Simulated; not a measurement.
Crystal: LaN.

```xyz
4
Lattice="4.4585 0.0000 0.0000 0.0000 4.4585 0.0000 0.0000 0.0000 3.7561" Properties=species:S:1:pos:R:3 pbc="T T T"
La    0.0000    2.2292    2.7739
La    2.2292    0.0000    0.9822
N     0.0000    0.0000    0.0000
N     2.2292    2.2292    0.0000
```

The cell comes from a database or a generator and needn't be the stable form of this composition.

Base run:

| Quantity | Value |
| --- | --- |
| Program | unnamed code |
| Functional | r2SCAN |
| Potentials or basis | built-in PAW |
| Cutoff | 500 eV |
| Density cutoff | 2000 eV |
| k mesh | 6 × 6 × 7 |
| Occupations | fermi-dirac, width 0.05 eV |
| Spin | no spin polarisation |

Its results: band gap on the k mesh 2.01 eV, indirect (least direct gap 2.29 eV); pressure -0.9 GPa; largest force 0.021 eV/Å.

Task: The run is repeated on the same cell with these changes: functional from r2SCAN to PBEsol; cutoff from 500 eV to 420 eV; density cutoff from 2000 eV to 1680 eV. What comes out?

Result: Band gap on the k mesh 1.63 eV, indirect (least direct gap 1.90 eV); pressure -4.1 GPa; largest force 0.145 eV/Å.

r2SCAN gives the wider gap, since meta-GGAs in the generalised Kohn-Sham scheme recover part of the derivative discontinuity.

Caveats: spin-orbit coupling is left out, which moves the levels of the heavy elements; the PAW data sets come from PBE, with cores solved anew for the run's functional, which leaves a small shift of forces and pressure; the magnetic or orbital state may not be the lowest (some runs).

Not every run made on this cell is shown here.

Wall times with 4 atoms in the input: PBEsol band structure, 11 s on one thread of Intel Xeon at 2.3 GHz; r2SCAN band structure, 16 s on 2 threads of Arm Neoverse V1. Launch command of the longer: `dft run input.yaml --threads 2 --pin off --max-ram 5632MiB --backend cpu --events-out ev --progress --plain --runs-dir out`. This isn't a like-for-like benchmark. The hosts were shared with other jobs. The program was a development build.
